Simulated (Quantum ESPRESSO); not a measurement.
The system is NiS.

```xyz
4
Lattice="3.4250 0.0000 0.0000 -1.7125 2.9661 0.0000 0.0000 0.0000 5.3400" Properties=species:S:1:pos:R:3 pbc="T T T"
Ni    0.0000    0.0000    2.6700
Ni    0.0000    0.0000    0.0000
S     1.7125    0.9887    4.0050
S     0.0000    1.9774    1.3350
```

Base run:

* Program: Quantum ESPRESSO 7.5
* Functional: PBEsol
* Potentials or basis: GBRV 1.5 PBEsol
* Cutoff: 612 eV
* Density cutoff: 4898 eV
* k mesh: 9 × 9 × 5
* Occupations: fermi-dirac, width 0.05 eV
* Spin: collinear spin, ferromagnetic start
* Starting moments: [1.0, 1.0, 0.0, 0.0] μB

Its results: band gap on the k mesh none (metal or under the smearing width); pressure -8.4 GPa; net moment 0.00 μB per cell.

Task: The run is repeated on the same cell with these changes: functional from PBEsol to LDA; potentials or basis from GBRV 1.5 PBEsol to GBRV 1.5 LDA. What comes out?

Result: Band gap on the k mesh none (metal or under the smearing width); pressure -12.3 GPa; net moment 0.00 μB per cell.

Wall time of the runs with 4 atoms in the input: PBEsol single point, 3.2 min; LDA band structure, 5.9 min. They ran on 2 MPI ranks of Intel Xeon at 2.5 GHz (Skylake/Cascade Lake). This isn't a like-for-like benchmark. The hosts were shared with other jobs, which can slow a run.
